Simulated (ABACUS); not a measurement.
The system is TaRu.

```
Ta Ru
1.0
     1.65412   -2.34161    0.00000
     1.65412    2.34161    0.00000
     0.00000    0.00000    4.16242
Ta Ru
1 1
Direct
  0.50000 0.50000 0.50000
  0.00000 0.00000 0.00000
```

The cell comes from a database or a generator and needn't be the stable form of this composition.

| Item | Value |
| --- | --- |
| Program | ABACUS 3.10.1 |
| Task | single point |
| Functional | PBE |
| Potentials or basis | PseudoDojo NC SR 0.4.1 PBE standard |
| Cutoff | 1143 eV |
| Density cutoff | 4572 eV |
| Basis | plane waves |
| k mesh | 10 × 10 × 7 |
| Occupations | fermi-dirac, width 0.05 eV |
| Spin | no spin polarisation |

On this cell: pressure -0.6 GPa; largest force under 0.003 eV/Å; band gap on the k mesh none (metal or under the smearing width).

The same run follows on a disturbed copy (atoms moved at random, drawn with an rms of 0.05 Å):

```xyz
2
Lattice="1.6541 -2.3416 0.0000 1.6541 2.3416 0.0000 0.0000 0.0000 4.1624" Properties=species:S:1:pos:R:3 pbc="T T T"
Ta    1.6834    0.0026    2.0644
Ru   -0.0193   -0.0762   -0.0576
```

**Question.** What changes?

**Answer.** The energy (extrapolated to zero smearing) moves by +12.6 meV/atom; pressure -0.1 GPa; largest force 0.544 eV/Å; band gap on the k mesh none (metal or under the smearing width).

Forces on the atoms (eV/Å):
```
Ta  -0.219 -0.287 -0.406
Ru   0.219  0.287  0.406
```

Stress tensor (GPa, compression positive):
```
 0.80 -0.10  0.23
-0.10 -2.04  0.22
 0.23  0.22  0.85
```

Timing: of two timed runs behind this (PBE single point; inputs of 2 atoms), the shorter took 28 s of wall time and the longer 52 s, on 4 MPI ranks of Intel Xeon Platinum 8259CL (Skylake/Cascade Lake). Launch command: `OMP_NUM_THREADS=1 mpirun -np 4 abacus > log`. The hosts were shared with other jobs, which can slow a run.
